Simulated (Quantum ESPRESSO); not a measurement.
The system is NaTiO2.

```
CELL_PARAMETERS angstrom
1.50659 0.86983 5.39905
-1.50659 0.86983 5.39905
0.00000 -1.73966 5.39905
ATOMIC_POSITIONS crystal
Ti 0.50000 0.50000 0.50000
Na 0.00000 0.00000 0.00000
O 0.23620 0.23620 0.23620
O 0.76380 0.76380 0.76380
```

The cell comes from a database or a generator and needn't be the stable form of this composition.

```yaml
Program: Quantum ESPRESSO 7.5
Task: Wannier functions
Functional: PBEsol
Potentials_or_basis: GBRV 1.5 PBEsol
Cutoff: 612 eV
Density_cutoff: 4898 eV
k_mesh: 8 × 8 × 8
Occupations: fermi-dirac, width 0.05 eV
Spin: no spin polarisation
Iterations: 0
Mixing_beta: 0.5
Most_SCF_iterations: 120
SCF_threshold: 8e-10 Ry
k_mesh_for_the_Wannier_functions: 6 × 6 × 6
Projections: Ti spd, Na s, O sp
```

Start: atomic projections with disentanglement, frozen window up to 1.0 eV over the reference level; the lowest 8 bands are left out; no minimisation of the spread. The reference level is the Fermi level, or the middle of the gap.

Problem. With atomic projections with disentanglement, how many functions result, how localised are they, and how well do they interpolate the bands?

Solution. 18 functions with spreads from 0.56 to 3.74 Å², 22.9 Å² in all; they miss the direct bands by 3 meV (root mean square).

Wannier functions:
| function | nearest atom | distance (Å) | spread (Å²) | on-site energy from the reference level (eV) |
| --- | --- | --- | --- | --- |
| 1 | 1 Ti | 0.02 | 2.77 | 10.03 |
| 2 | 1 Ti | 0.05 | 2.75 | 10.99 |
| 3 | 1 Ti | 0.66 | 3.74 | 12.97 |
| 4 | 1 Ti | 0.44 | 3.46 | 12.99 |
| 5 | 1 Ti | 0.01 | 0.92 | 0.27 |
| 6 | 1 Ti | 0.01 | 0.68 | 0.77 |
| 7 | 1 Ti | 0.01 | 0.68 | 0.80 |
| 8 | 1 Ti | 0.01 | 0.62 | 0.66 |
| 9 | 1 Ti | 0.01 | 0.64 | 0.59 |
| 10 | 2 Na | 0.58 | 1.97 | 8.15 |
| 11 | 3 O | 0.01 | 0.59 | -18.67 |
| 12 | 3 O | 0.03 | 0.62 | -4.50 |
| 13 | 3 O | 0.02 | 0.56 | -4.33 |
| 14 | 3 O | 0.02 | 0.57 | -4.33 |
| 15 | 4 O | 0.01 | 0.59 | -18.68 |
| 16 | 4 O | 0.03 | 0.62 | -4.50 |
| 17 | 4 O | 0.02 | 0.57 | -4.33 |
| 18 | 4 O | 0.02 | 0.57 | -4.33 |

Parts of the spread (Å²): invariant 12.90, diagonal 1.070, off-diagonal 8.96, total 22.93. Against the direct bands the interpolation misses by 3 meV (root mean square) and 20 meV at most, for states up to 1 eV over the reference level.

Caveat: an odd number of electrons without spin polarisation forces a metal; a magnetic or distorted state may lie lower; semilocal functionals often make such compounds metallic where correlation or magnetic order opens a gap, which also shifts bond lengths.

Timing: the Quantum ESPRESSO run behind this (4 atoms in its input) took 21 min of wall time on one thread of Arm Neoverse N1. The host was shared with other jobs.
